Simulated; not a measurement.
# Ca3GeN (Pm-3m): reference runs

Aim: a first look at Ca3GeN with PBE, on the cell as given and on a disturbed one.

Everything below comes from runs of the program. Logs are shortened: lines on timing, memory, paths and dates and some standing lists are left out, and cuts for length are marked.

### Step 1. Starting point

Symmetry: Pm-3m, No. 221, cubic system. Conventional cell: a = 4.757 Å, b = 4.757 Å, c = 4.757 Å, α = 90.00°, β = 90.00°, γ = 90.00°. Ge (site symmetry m-3m) has 12 Ca at 3.36 Å as nearest neighbours. Around Ca (site symmetry 4/mmm) lie 2 N at 2.38 Å. N (site symmetry m-3m) has 6 Ca at 2.38 Å as nearest neighbours.

### Step 2. Single point, PBE

The input, input.yaml:

```yaml
crystal:
  lattice:
    - [4.7573, 0.0, 0.0]
    - [0.0, 4.7573, 0.0]
    - [0.0, 0.0, 4.7573]
  atoms:
    - { symbol: Ge, position: [0.0, 0.0, 0.0] }
    - { symbol: Ca, position: [0.5, 0.5, 0.0] }
    - { symbol: Ca, position: [0.5, 0.0, 0.5] }
    - { symbol: Ca, position: [0.0, 0.5, 0.5] }
    - { symbol: "N", position: [0.5, 0.5, 0.5] }
hamiltonian:
  xc: pbe
  pseudopotentials: { kind: paw }
kpoints:
  mp_grid: { grid: [6, 6, 6] }
scf:
  occupations: { method: fermi_dirac, width: 0.05 }
output:
  forces: true
  stress: true
  eigenvalues: true
```

Potentials or basis: built-in PAW.

Started as:

```sh
$ dft run input.yaml --threads 2 --pin off --max-ram 5120MiB --backend cpu --events-out ev --progress --plain --runs-dir out
```

Standard output:

```text
Warning: RAYON_NUM_THREADS=2 ignored (pool sized by the plan → 2); use --threads N
Engine: dft, x86_64-unknown-linux-gnu
Pseudopotentials: kind: paw
Pseudopotential: Ge, paw, valence charge 14, recommended cutoff 420 eV (normal), Ge.paw
Pseudopotential: Ca, paw, valence charge 10, recommended cutoff 420 eV (normal), Ca.paw
Pseudopotential: N, paw, valence charge 5, recommended cutoff 420 eV (normal), N.paw
Functional definition: PBE
  parameter kappa = 0.804
  parameter beta = 0.06672455060314922
  exchange = pbe_x(kappa = kappa, mu = beta*pi^2/3)
  correlation = pbe_c(beta = beta)
Crystal: 5 atoms, lattice volume = 107.667 Å³
Basis set: ecut = 420 eV, 2103 PW (Γ), exchange–correlation on 64×64×64 points (8 copies of the dense FFT grid, shifted against one another)
Bands: 30, of which v1, the nominal top of the filled ones, is band 25 counted from 1 (24 counted from 0)
Symmetry: 48 space group operations
Space group: Pm-3m (ITA 221), of the structure as read, at distance tolerance 4.8e-5 Å
k-points: 20 of 216
Non-local potential: Ge, projectors of the file, l = 0: 2, l = 1: 2, l = 2: 3, l = 3: 1
Non-local potential: Ca, projectors of the file, l = 0: 3, l = 1: 2, l = 2: 2
Non-local potential: N, projectors of the file, l = 0: 2, l = 1: 2, l = 2: 1
PAW form: soft (Blöchl's): semilocal exchange-correlation on the pseudo side does not see the compensation charge
PAW one-centre angular grid: Ge, 590 points (default); XC on 64 Gauss nodes
PAW one-centre angular grid: Ca, 110 points (default); XC on 64 Gauss nodes
PAW one-centre angular grid: N, 110 points (default); XC on 64 Gauss nodes
Initial density: superposition of atomic densities (neutral atoms: chi_scale 0, normalization atom), corrected by the library's trained network
Initial wavefunctions: pseudopotential atomic-orbital guess
Functional: x = pbe(κ = 0.804, μ = 0.2195149727645171), c = pbe(β = 0.06672455060314922)
SCF iter   1: F=—  HF=-10133.226442 eV  |F-HF|=—  |Δ(HF+E_count)|=         —  Δρ=1.98e-3  dr2=9.92e-3  ethr=1.77e-3  ⟨swp⟩=8.3  Hψ=2843  notcnv=0
preconditioner: auto → Kerker (q_TF=auto, 2.393 Å⁻¹)  [metal: Δε(μ)=0.039 eV  Ē_g=18.223 eV  σ=0.050 eV  W_gap=0.19  n_scr=26 (ndim 8)  ℏωp=23.5 eV  f_vac=0.000  D(μ)=3.41/eV (n_scr^D=26)]
SCF iter   2: F=—  HF=-10133.226080 eV  |F-HF|=—  |Δ(HF+E_count)|=   3.62e-4  Δρ=7.05e-4  dr2=8.48e-4  ethr=2.02e-5  ⟨swp⟩=2.0  Hψ=892  notcnv=0  defer=1
SCF iter   3: F=—  HF=-10133.226087 eV  |F-HF|=—  |Δ(HF+E_count)|=   6.47e-6  Δρ=4.26e-4  dr2=5.05e-4  ethr=1.73e-6  ⟨swp⟩=1.0  Hψ=582  notcnv=0  defer=1
SCF iter   4: F=—  HF=-10133.226033 eV  |F-HF|=—  |Δ(HF+E_count)|=   5.39e-5  Δρ=1.60e-4  dr2=3.59e-5  ethr=1.03e-6  ⟨swp⟩=1.9  Hψ=685  notcnv=0  defer=1
SCF iter   5: F=—  HF=-10133.226131 eV  |F-HF|=—  |Δ(HF+E_count)|=   9.85e-5  Δρ=5.81e-5  dr2=2.55e-6  ethr=7.32e-8  ⟨swp⟩=2.1  Hψ=1002  notcnv=0  defer=1
SCF iter   6: F=—  HF=-10133.226132 eV  |F-HF|=—  |Δ(HF+E_count)|=   7.86e-7  Δρ=2.85e-5  dr2=8.17e-7  ethr=5.20e-9  ⟨swp⟩=2.0  Hψ=1010  notcnv=0  defer=1
SCF iter   7: F=-10133.226132 eV  HF=-10133.226132 eV  |F-HF|=2.93e-8  |Δ(HF+E_count)|=   9.61e-8  Δρ=7.59e-6  dr2=6.97e-8  ethr=2.04e-10  ⟨swp⟩=6.1  Hψ=2695  notcnv=0
SCF 1 converged in 7 iterations: F = -10133.226132 eV  dr2 = 6.97e-8
SCF converged after 7 iterations
Free energy (F): -10133.226132 eV
Harris-Foulkes:  -10133.226132 eV  (|F-HF|=2.93e-8)
Internal energy: -10133.196948 eV  (E = F + TS)
E sigma→0 (E₀):  -10133.211540 eV
Entropy (-TS):   -0.029184 eV (-5.837 meV/atom)
Fermi energy:    7.674608 eV
--- Per-component energies (eV) ---
  E_band       = -515.630445
  E_kinetic    = 1079.735058
  E_local      = -4684.220976  (includes V_loc(G=0)·N_el)
  E_nonlocal   = 654.121941
  E_hartree    = 1808.126512
  E_xc         = -549.671460
  E_vxc        = -657.631915  (∫ρ·V_xc dr)
  E_paw        = -4721.114519  (= ΣΔE_a)
  E_vpaw       = -523.886766  (= ΣTr[D̂ρ^β])
  E_aug_tail   = 0.000346  (compensation charges beyond the density's cutoff)
  E_ewald      = -3720.173849
  E_smearing   = -0.029184  (= −TS)
  E_closure    = -0.000000  (closes the sum)
  Σ components = -10133.226132   (vs F -10133.226132, Δ=0.00e0)
--- Forces (eV/Å), atoms counted from 1 ---
  atom   1  Ge    -0.00000000     0.00000000    -0.00000000
  atom   2  Ca     0.00000000     0.00000000    -0.00000000
  atom   3  Ca    -0.00000000    -0.00000000    -0.00000000
  atom   4  Ca     0.00000000     0.00000000    -0.00000000
  atom   5  N      0.00000000     0.00000000    -0.00000000
  max |Σ_I F_I| component: 3.87e-29 eV/Å
--- Stress (GPa, compression-positive) ---
        2.293452       0.000000       0.000000
        0.000000       2.293452       0.000000
        0.000000       0.000000       2.293452
  P = ⅓ Tr σ = 2.2935 GPa (22.935 kbar)
--- Band table (eV; the first three rows and the last of 20) ---
  k-point 0: bands = ["-32.0399", "-31.9381", "-31.9381", "-15.4363", "-15.4363", "-15.4363", "-15.4333", "-15.4333", "-13.2921", "-13.2921", "-13.2921", "-13.0835", "-13.0835", "-13.0835", "-12.8001", "-12.8001", "-12.8001", "-4.3788", "0.2934", "7.0298", "7.0298", "7.0298", "8.7994", "8.7994", "8.7994", "8.8701", "8.8701", "9.8910", "9.8910", "9.8910"]
  k-point 1: bands = ["-32.0338", "-31.9441", "-31.9381", "-15.4366", "-15.4366", "-15.4363", "-15.4335", "-15.4331", "-13.2756", "-13.2756", "-13.2745", "-13.0889", "-13.0889", "-13.0857", "-12.8407", "-12.8111", "-12.8111", "-4.2791", "0.3807", "6.5830", "7.0113", "7.0113", "7.5753", "8.3687", "8.3687", "9.0788", "9.5582", "9.9954", "10.5445", "10.5445"]
  k-point 2: bands = ["-32.0183", "-31.9594", "-31.9379", "-15.4374", "-15.4374", "-15.4363", "-15.4340", "-15.4327", "-13.2348", "-13.2348", "-13.2251", "-13.1067", "-13.1067", "-13.0902", "-12.9357", "-12.8340", "-12.8340", "-4.0719", "0.5709", "5.8912", "6.4583", "6.9824", "6.9824", "7.8916", "7.8916", "9.6063", "10.2629", "10.2867", "11.6363", "11.6363"]
  k-point 19: bands = ["-31.9709", "-31.9709", "-31.9709", "-15.4364", "-15.4364", "-15.4364", "-15.4322", "-15.4322", "-13.5283", "-13.3146", "-13.3146", "-13.3146", "-12.9486", "-12.9486", "-12.9486", "-12.7046", "-12.7046", "-3.1979", "0.9064", "5.3295", "5.3295", "5.3295", "7.0097", "7.0097", "7.0097", "10.5407", "10.5407", "10.5407", "11.8583", "11.8583"]
```

Run time: 3.4 s. Hardware: 2 threads of Intel Xeon at 2.70GHz, shared host; peak memory 0.4 GiB.

Results:

* Free energy: -10133.2261 eV
* Pressure: 2.3 GPa
* Band gap on the k mesh: none (metal or under the smearing width)

Levels at points of the mesh, in eV from the Fermi level:
```csv
k point,band 21,band 22,band 23,band 24,band 25,band 26,band 27,band 28,band 29,band 30
"(0.00, 0.00, 0.00)",-0.64,-0.64,1.12,1.12,1.12,1.20,1.20,2.22,2.22,2.22
"(0.00, 0.00, -0.50)",-1.69,-0.70,-0.70,0.04,0.04,2.30,2.78,3.30,3.84,4.10
"(0.00, -0.50, -0.50)",-2.51,-0.95,-0.74,-0.74,-0.12,3.19,3.55,3.55,3.86,3.86
"(-0.50, -0.50, -0.50)",-2.35,-2.35,-0.66,-0.66,-0.66,2.87,2.87,2.87,4.18,4.18
```

### Step 3. Single point, PBE (atoms moved at random, drawn with an rms of 0.05 Å)

The input, input.yaml:

```yaml
crystal:
  lattice:
    - [4.7573, 0.0, 0.0]
    - [0.0, 4.7573, 0.0]
    - [0.0, 0.0, 4.7573]
  atoms:
    - { symbol: Ge, position: [-0.002804, 0.005226, -0.00101] }
    - { symbol: Ca, position: [0.508084, 0.505565, -0.001773] }
    - { symbol: Ca, position: [0.502737, 0.001335, 0.500099] }
    - { symbol: Ca, position: [0.001013, 0.49919, 0.499546] }
    - { symbol: "N", position: [0.497932, 0.506512, 0.499448] }
hamiltonian:
  xc: pbe
  pseudopotentials: { kind: paw }
kpoints:
  mp_grid: { grid: [6, 6, 6] }
scf:
  occupations: { method: fermi_dirac, width: 0.05 }
output:
  forces: true
  stress: true
  eigenvalues: true
```

Potentials or basis: built-in PAW.

Started as:

```sh
$ dft run input.yaml --threads 2 --pin off --max-ram 5120MiB --backend cpu --events-out ev --progress --plain --runs-dir out
```

Standard output:

```text
Warning: RAYON_NUM_THREADS=2 ignored (pool sized by the plan → 2); use --threads N
[... 10 set-up lines as earlier in the session ...]
Crystal: 5 atoms, lattice volume = 107.667 Å³
Basis set: ecut = 420 eV, 2103 PW (Γ), exchange–correlation on 64×64×64 points (8 copies of the dense FFT grid, shifted against one another)
Bands: 30, of which v1, the nominal top of the filled ones, is band 25 counted from 1 (24 counted from 0)
Symmetry: 1 space group operations
Space group: P1 (ITA 1), of the structure as read, at distance tolerance 4.8e-5 Å
k-points: 112 of 216 (time reversal used)
[... 10 set-up lines as earlier in the session ...]
SCF iter   1: F=—  HF=-10133.219749 eV  |F-HF|=—  |Δ(HF+E_count)|=         —  Δρ=1.97e-3  dr2=9.69e-3  ethr=1.77e-3  ⟨swp⟩=8.5  Hψ=15973  notcnv=0
preconditioner: auto → Kerker (q_TF=auto, 2.393 Å⁻¹)  [metal: Δε(μ)=0.036 eV  Ē_g=18.223 eV  σ=0.050 eV  W_gap=0.18  n_scr=26 (ndim 8)  ℏωp=23.5 eV  f_vac=0.000  D(μ)=3.42/eV (n_scr^D=26)]
SCF iter   2: F=—  HF=-10133.219388 eV  |F-HF|=—  |Δ(HF+E_count)|=   3.61e-4  Δρ=7.26e-4  dr2=8.39e-4  ethr=1.98e-5  ⟨swp⟩=2.0  Hψ=5045  notcnv=0  defer=2
SCF iter   3: F=—  HF=-10133.219397 eV  |F-HF|=—  |Δ(HF+E_count)|=   9.09e-6  Δρ=4.33e-4  dr2=5.20e-4  ethr=1.71e-6  ⟨swp⟩=1.4  Hψ=3307  notcnv=0  defer=2
SCF iter   4: F=—  HF=-10133.219347 eV  |F-HF|=—  |Δ(HF+E_count)|=   5.02e-5  Δρ=1.71e-4  dr2=4.16e-5  ethr=1.06e-6  ⟨swp⟩=2.0  Hψ=3866  notcnv=0  defer=2
SCF iter   5: F=—  HF=-10133.219462 eV  |F-HF|=—  |Δ(HF+E_count)|=   1.15e-4  Δρ=5.65e-5  dr2=2.25e-6  ethr=8.50e-8  ⟨swp⟩=2.1  Hψ=5617  notcnv=0  defer=2
SCF iter   6: F=—  HF=-10133.219463 eV  |F-HF|=—  |Δ(HF+E_count)|=   7.95e-7  Δρ=2.65e-5  dr2=7.15e-7  ethr=4.59e-9  ⟨swp⟩=2.0  Hψ=5669  notcnv=0  defer=2
SCF iter   7: F=-10133.219462 eV  HF=-10133.219462 eV  |F-HF|=6.37e-9  |Δ(HF+E_count)|=   1.21e-7  Δρ=6.58e-6  dr2=4.51e-8  ethr=2.04e-10  ⟨swp⟩=6.6  Hψ=15191  notcnv=0
SCF 1 converged in 7 iterations: F = -10133.219462 eV  dr2 = 4.51e-8
SCF converged after 7 iterations
Free energy (F): -10133.219462 eV
Harris-Foulkes:  -10133.219462 eV  (|F-HF|=6.37e-9)
Internal energy: -10133.190266 eV  (E = F + TS)
E sigma→0 (E₀):  -10133.204864 eV
Entropy (-TS):   -0.029196 eV (-5.839 meV/atom)
Fermi energy:    7.673923 eV
--- Per-component energies (eV) ---
  E_band       = -515.640984
  E_kinetic    = 1079.756536
  E_local      = -4684.852662  (includes V_loc(G=0)·N_el)
  E_nonlocal   = 654.127242
  E_hartree    = 1808.428109
  E_xc         = -549.677532
  E_vxc        = -657.640043  (∫ρ·V_xc dr)
  E_paw        = -4721.115242  (= ΣΔE_a)
  E_vpaw       = -523.887845  (= ΣTr[D̂ρ^β])
  E_aug_tail   = 0.000346  (compensation charges beyond the density's cutoff)
  E_ewald      = -3719.857063
  E_smearing   = -0.029196  (= −TS)
  E_closure    = -0.000000  (closes the sum)
  Σ components = -10133.219462   (vs F -10133.219462, Δ=0.00e0)
--- Forces (eV/Å), atoms counted from 1 ---
  atom   1  Ge     0.06711002    -0.02702623     0.00435770
  atom   2  Ca    -0.14949962    -0.02686503     0.06009660
  atom   3  Ca    -0.08063889     0.11250728    -0.02811293
  atom   4  Ca     0.05566033     0.05509728    -0.02100497
  atom   5  N      0.10737998    -0.11371955    -0.01534018
  max |Σ_I F_I| component: 1.18e-5 eV/Å
--- Stress (GPa, compression-positive) ---
        2.294263       0.000331       0.000865
        0.000331       2.340726      -0.002465
        0.000865      -0.002465       2.298139
  P = ⅓ Tr σ = 2.3110 GPa (23.110 kbar)
--- Band table (eV; the first three rows and the last of 112) ---
  k-point 0: bands = ["-32.0401", "-31.9390", "-31.9373", "-15.4368", "-15.4368", "-15.4364", "-15.4339", "-15.4334", "-13.2927", "-13.2925", "-13.2922", "-13.0843", "-13.0833", "-13.0831", "-12.8008", "-12.8006", "-12.7997", "-4.3772", "0.2926", "7.0260", "7.0277", "7.0298", "8.7536", "8.7813", "8.7866", "8.8789", "8.9136", "9.8912", "9.9060", "9.9066"]
  k-point 1: bands = ["-32.0340", "-31.9447", "-31.9375", "-15.4371", "-15.4368", "-15.4368", "-15.4340", "-15.4333", "-13.2772", "-13.2757", "-13.2739", "-13.0920", "-13.0892", "-13.0826", "-12.8422", "-12.8115", "-12.8100", "-4.2778", "0.3798", "6.5819", "7.0087", "7.0113", "7.5696", "8.3643", "8.3669", "9.0847", "9.5567", "9.9955", "10.5443", "10.5529"]
  k-point 2: bands = ["-32.0182", "-31.9602", "-31.9374", "-15.4379", "-15.4375", "-15.4368", "-15.4345", "-15.4329", "-13.2359", "-13.2348", "-13.2252", "-13.1108", "-13.1071", "-13.0863", "-12.9372", "-12.8342", "-12.8326", "-4.0711", "0.5700", "5.8916", "6.4564", "6.9815", "6.9831", "7.8900", "7.8907", "9.6087", "10.2627", "10.2858", "11.6297", "11.6377"]
  k-point 111: bands = ["-31.9721", "-31.9714", "-31.9693", "-15.4369", "-15.4369", "-15.4366", "-15.4327", "-15.4323", "-13.5290", "-13.3158", "-13.3146", "-13.3142", "-12.9493", "-12.9484", "-12.9480", "-12.7057", "-12.7044", "-3.1983", "0.9053", "5.3308", "5.3315", "5.3317", "7.0089", "7.0092", "7.0097", "10.5381", "10.5423", "10.5441", "11.8564", "11.8586"]
```

Wall time 15 s (2 threads of Intel Xeon at 2.70GHz, shared host); peak memory 0.54 GiB.

Results:

```
Free energy            : -10133.2195 eV
Pressure               : 2.3 GPa
Largest force          : 0.163 eV/Å
Band gap on the k mesh : none (metal or under the smearing width)
```

Forces in eV/Å, atoms in the order of the input:
```
Ge   0.067 -0.027  0.004
Ca  -0.149 -0.027  0.060
Ca  -0.081  0.113 -0.028
Ca   0.056  0.055 -0.021
N    0.107 -0.114 -0.015
```
